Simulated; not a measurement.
YB6: the effect of target pressure

YB6:

```xyz
7
Lattice="4.1130 0.0000 0.0000 0.0000 4.1130 0.0000 0.0000 0.0000 4.1130" Properties=species:S:1:pos:R:3 pbc="T T T"
Y     0.0000    0.0000    0.0000
B     2.0565    2.0565    3.2616
B     2.0565    2.0565    0.8514
B     2.0565    3.2616    2.0565
B     3.2616    2.0565    2.0565
B     2.0565    0.8514    2.0565
B     0.8514    2.0565    2.0565
```

Alike in all runs:

- Program: an electronic-structure code
- Task: relaxation of cell and atoms
- Functional: r2SCAN
- Potentials or basis: built-in PAW
- Cutoff: 500 eV (not typed: the program's choice for these potentials)
- k mesh: 7 × 7 × 7
- Occupations: fermi-dirac, width 0.05 eV
- Spin: no spin polarisation

Each run relaxes the cell or the atoms first.

```csv
target pressure,relaxed volume (Å³/atom)
0 GPa,?
2 GPa,9.67
5 GPa,9.52
10 GPa,9.29
20 GPa,8.89
30 GPa,8.56
```

Question: What does the run with target pressure 0 GPa give?

Answer: Relaxed volume 9.77 Å³/atom.

Worked out: In Murnaghan's law V^(-B') rises as a straight line in P. The other rows fit best with B' = 3.4, V0 = 9.78 Å³/atom and B0 = 178 GPa, which gives 9.78 Å³/atom at 0 GPa, against the run's 9.77.

Caveats: the plane-wave basis is chosen anew once the cell has moved, so the energies of steps on either side of that aren't comparable; the PAW data sets come from PBE, with cores solved anew for the run's functional, which leaves a small shift of forces and pressure.

Time and hardware: 6 timed runs behind this (r2SCAN cell relaxation; inputs of 7 atoms) took 6.7 to 8.6 s of wall time each (median 7.4 s), on 4 threads of Arm Neoverse V1. Launch command: `dft run input.yaml --threads 4 --pin off --max-ram 11264MiB --backend cpu --events-out ev --progress --plain --runs-dir out`. The hosts were shared with other jobs. The program was a development build.
